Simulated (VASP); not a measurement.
# InP (P6_3mc) in VASP: notebook, part 2 of 2

VASP 6.6.1. Earlier steps stand in the parts before.

### 4 Single point, PBEsol

Input file INCAR:

```
PREC = Accurate
ENCUT = 520
EDIFF = 1E-6
ISMEAR = 0
SIGMA = 0.5
LREAL = F
LASPH = T
NELM = 80
ALGO = Normal
ISIF = 2
LWAVE = F
LCHARG = T
GGA = PS
LELF = T
LVHAR = T
NBANDS = 26
```

Input file KPOINTS:

```
regular mesh
0
Gamma
  12 12 6
```

Input file POSCAR:

```
InP
1.0
    4.1493500000      0.0000000000      0.0000000000
   -2.0746700000      3.5934400000      0.0000000000
    0.0000000000      0.0000000000      6.8104200000
In P
2 2
Direct
    0.6666700000      0.3333300000      0.5001700000
    0.3333300000      0.6666700000      0.0001700000
    0.6666700000      0.3333300000      0.8748300000
    0.3333300000      0.6666700000      0.3748300000
```

Run with:

```bash
$ cat potpaw_PBE.64/In_d/POTCAR potpaw_PBE.64/P/POTCAR > POTCAR
$ mpirun -np 1 vasp_std > vasp.out
```

Run time: 4 min. Hardware: 1 thread of AMD EPYC 9R14 (Zen 4), shared host; peak memory 0.46 GiB.

Results (log left out):

| Item | Value |
| --- | --- |
| Free energy | -18.2956 eV |
| Pressure | 0.0 GPa |
| Largest force | 0.003 eV/Å |
| Band gap on the k mesh | 0.63 eV, direct |

Forces on the atoms (eV/Å):
```
In   0.000  0.000  0.003
In   0.000  0.000  0.003
P    0.000  0.000 -0.003
P    0.000  0.000 -0.003
```

Levels at points of the mesh, in eV from the valence-band top:
```csv
k point,band 16,band 17,band 18,band 19,band 20,band 21
"(0.00, 0.00, 0.00)",-0.11,0.00,0.00,0.63,1.12,3.88
"(0.50, 0.00, 0.00)",-2.35,-1.99,-1.01,1.74,2.46,3.58
"(0.50, 0.50, 0.00)",-2.35,-1.99,-1.01,1.74,2.46,3.58
"(0.00, 0.00, 0.50)",-0.57,-0.57,-0.57,1.71,1.71,4.48
"(0.50, 0.00, 0.50)",-1.83,-1.78,-1.78,1.67,1.67,3.21
"(0.50, 0.50, 0.50)",-1.83,-1.78,-1.78,1.67,1.67,3.21
```

Caveat: the PAW data sets were made with another functional, which shifts forces and pressure a little; spin-orbit coupling is left out, which moves the levels of the heavy elements. As with any semilocal functional, this PBEsol gap is likely too small.

### 5 Single point, PBEsol

INCAR, as its differences from that of step 4:

```diff
@@ -1,6 +1,6 @@
 PREC = Accurate
-ENCUT = 520
+ENCUT = 900
 EDIFF = 1E-6
 ISMEAR = 0
-SIGMA = 0.5
+SIGMA = 0.02
 LREAL = F
```

KPOINTS is that of step 4.

POSCAR is that of step 4.

Potentials or basis: VASP PAW PBE potentials, release 64 (In_d, P_h).

Run with:

```bash
$ cat potpaw_PBE.64/In_d/POTCAR potpaw_PBE.64/P_h/POTCAR > POTCAR
$ mpirun -np 1 vasp_std > vasp.out
```

It took 12 min on 1 thread of AMD EPYC 9R14 (Zen 4), shared host; peak memory 0.93 GiB.

It converged, with:

```yaml
Free_energy: -18.3026 eV
Pressure: 0.0 GPa
Band_gap_on_the_k_mesh: 0.63 eV, direct
```

Forces on the atoms (eV/Å):
```
In   0.000  0.000  0.003
In   0.000  0.000  0.003
P    0.000  0.000 -0.003
P    0.000  0.000 -0.003
```

Levels at points of the mesh, in eV from the valence-band top:
```csv
k point,band 16,band 17,band 18,band 19,band 20,band 21
"(0.00, 0.00, 0.00)",-0.11,0.00,0.00,0.63,1.12,3.87
"(0.50, 0.00, 0.00)",-2.35,-1.99,-1.01,1.74,2.46,3.57
"(0.50, 0.50, 0.00)",-2.35,-1.99,-1.01,1.74,2.46,3.57
"(0.00, 0.00, 0.50)",-0.57,-0.57,-0.57,1.71,1.71,4.47
"(0.50, 0.00, 0.50)",-1.83,-1.78,-1.78,1.66,1.66,3.20
"(0.50, 0.50, 0.50)",-1.83,-1.78,-1.78,1.66,1.66,3.20
```

Caveat: the PAW data sets were made with another functional, which shifts forces and pressure a little; spin-orbit coupling is left out, which moves the levels of the heavy elements.

### 6 Single point, r2SCAN

INCAR, as its differences from that of step 5:

```diff
@@ -1,3 +1,3 @@
 PREC = Accurate
-ENCUT = 900
+ENCUT = 520
 EDIFF = 1E-6
@@ -12,3 +12,4 @@
 LCHARG = T
-GGA = PS
+METAGGA = R2SCAN
+LMIXTAU = T
 LELF = T
```

KPOINTS is that of step 5.

POSCAR is that of step 5.

Potentials or basis: VASP PAW PBE potentials, release 64 (In_d, P).

Run with:

```bash
$ cat potpaw_PBE.64/In_d/POTCAR potpaw_PBE.64/P/POTCAR > POTCAR
$ mpirun -np 1 vasp_std > vasp.out
```

It took 27 min on 1 thread of AMD EPYC 9R14 (Zen 4), shared host; peak memory 0.48 GiB.

It converged, with:

```yaml
Free_energy: -64.5735 eV
Pressure: 0.9 GPa
Largest_force: 0.007 eV/Å
Band_gap_on_the_k_mesh: 1.19 eV, direct
```

Forces in eV/Å, atoms in the order of the input:
```
In   0.000  0.000  0.007
In   0.000  0.000  0.007
P    0.000  0.000 -0.007
P    0.000  0.000 -0.007
```

Levels at points of the mesh, in eV from the valence-band top:
```csv
k point,band 16,band 17,band 18,band 19,band 20,band 21
"(0.00, 0.00, 0.00)",-0.11,0.00,0.00,1.19,1.59,4.29
"(0.50, 0.00, 0.00)",-2.41,-2.00,-1.04,2.12,2.93,3.93
"(0.50, 0.50, 0.00)",-2.41,-2.00,-1.04,2.12,2.93,3.93
"(0.00, 0.00, 0.50)",-0.58,-0.58,-0.58,2.19,2.19,4.91
"(0.50, 0.00, 0.50)",-1.86,-1.82,-1.82,2.07,2.07,3.62
"(0.50, 0.50, 0.50)",-1.86,-1.82,-1.82,2.07,2.07,3.62
```

Caveat: the PAW data sets were made with another functional, which shifts forces and pressure a little; spin-orbit coupling is left out, which moves the levels of the heavy elements.

### 7 Summary

| level | potentials or basis | k mesh | cutoff (eV) | smearing | gap on the mesh (eV) | pressure (GPa) |
| --- | --- | --- | --- | --- | --- | --- |
| PBEsol | VASP PAW PBE potentials, release 64 (In_d, P) | 12 × 12 × 6 | 700 | gaussian 0.02 eV | 0.63 | 0.0 |
| PBEsol | VASP PAW PBE potentials, release 64 (In_d, P) | 15 × 15 × 8 | 520 | gaussian 0.02 eV | 0.63 | 0.0 |
| PBEsol | VASP PAW PBE potentials, release 64 (In_d, P) | 12 × 12 × 6 | 520 | gaussian 0.5 eV | 0.63 | 0.0 |
| PBEsol | VASP PAW PBE potentials, release 64 (In_d, P_h) | 12 × 12 × 6 | 900 | gaussian 0.02 eV | 0.63 | 0.0 |
| r2SCAN | VASP PAW PBE potentials, release 64 (In_d, P) | 12 × 12 × 6 | 520 | gaussian 0.02 eV | 1.19 | 0.9 |

Alike in all rows: task single point; no spin polarisation; cell as given.

Caveats: the PAW data sets were made with another functional, which shifts forces and pressure a little; spin-orbit coupling is left out, which moves the levels of the heavy elements; an odd mesh through Γ misses points on the zone boundary, where band edges often lie (some runs).

Absolute energies hang on the potentials; compare differences alone.
